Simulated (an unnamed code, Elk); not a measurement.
# Where the states of LuHg lie

```cif
data_structure
_symmetry_space_group_name_H-M 'P 1'
_symmetry_Int_Tables_number 1
_cell_length_a 3.6100
_cell_length_b 3.6100
_cell_length_c 3.6100
_cell_angle_alpha 90.000
_cell_angle_beta 90.000
_cell_angle_gamma 90.000
_cell_volume 47.05
loop_
_atom_site_label
_atom_site_type_symbol
_atom_site_fract_x
_atom_site_fract_y
_atom_site_fract_z
_atom_site_occupancy
Lu1 Lu 0.50000 0.50000 0.50000 1
Hg1 Hg 0.00000 0.00000 0.00000 1
```

The runs use the primitive cell with vectors (3.610, 0.000, 0.000), (0.000, 3.610, 0.000), (0.000, 0.000, 3.610) Å, to which the k mesh refers.

Conventional cell: a = 3.610 Å, b = 3.610 Å, c = 3.610 Å, α = 90.00°, β = 90.00°, γ = 90.00°. Lu (atom 1) has 8 Hg at 3.13 Å as nearest neighbours. Around Hg (atom 2) lie 8 Lu at 3.13 Å.

The cell is the one relaxed in the Materials Project (mp-2522), not relaxed further here; entries there can be hypothetical.

Spin–orbit coupling is left out, though it moves levels of the heavy atoms by tenths of an eV or more.

Computed with Elk 11.2.3 with local patches, DFT, PBE, all-electron APW+lo, Dirac cores, scalar-relativistic bands.

The runs use a Γ-centred 9×9×9 k mesh, Fermi–Dirac smearing of 0.0544 eV, R·Kmax = 8 on the mean sphere radius, lmax = 10, no spin polarisation; the unnamed code's LAPW agrees with Elk's plain run of this crystal in finding no gap (where the two part, Elk's levels and gaps are left out).

States per eV and cell, averaged over 0.6 eV, from -9.0 to 6.4 eV, with energies (bin centres) from the Fermi level; empty bins are left out. The partial columns, the largest 4 alone, are parts inside the muffin-tin spheres by angular momentum, or the part between the spheres (interstitial), summed over atoms of an element.

```tsv
E (eV)	total	Lu f	Hg d	Lu d	interstitial
-8.8	0.03	0.00	0.00	0.00	0.02
-8.2	2.15	0.01	1.66	0.02	0.30
-7.6	11.91	0.07	10.46	0.10	0.98
-7.1	3.70	0.03	3.26	0.02	0.26
-6.5	0.59	0.06	0.18	0.01	0.15
-5.9	9.46	8.82	0.11	0.02	0.23
-5.3	16.01	15.04	0.18	0.04	0.33
-4.8	0.76	0.07	0.07	0.06	0.22
-4.2	0.26	0.01	0.01	0.03	0.08
-3.6	0.24	0.00	0.01	0.02	0.10
-3.0	0.33	0.00	0.02	0.03	0.15
-2.4	0.50	0.00	0.03	0.05	0.24
-1.9	1.27	0.01	0.05	0.21	0.59
-1.3	1.12	0.01	0.05	0.22	0.51
-0.7	1.02	0.01	0.04	0.22	0.46
-0.1	1.48	0.00	0.07	0.49	0.62
0.5	1.20	0.00	0.06	0.52	0.47
1.0	2.06	0.01	0.08	0.90	0.75
1.6	1.93	0.01	0.07	0.84	0.65
2.2	1.57	0.01	0.05	0.74	0.50
2.8	1.36	0.01	0.08	0.63	0.43
3.3	1.99	0.01	0.13	1.19	0.52
3.9	1.52	0.01	0.08	0.91	0.38
4.5	1.02	0.01	0.04	0.55	0.25
5.1	1.72	0.02	0.03	1.05	0.32
5.7	1.55	0.01	0.03	0.93	0.29
6.2	1.77	0.02	0.05	0.87	0.40
```

Q: Which of the resolved shells contributes most within 0.3 eV of the Fermi level?

A: Lu d, with 38 % of all states there; Hg p follows with 11 %.

Q: Where is the centre of the filled Lu f states between -15 eV and the top of the filled states?

A: -5.55 eV from the Fermi level.

Wall-clock with 2 atoms in the input: unnamed code, 43 s, on one thread (processor not recorded). Time covers all that its run computed. The unnamed code was a development build.
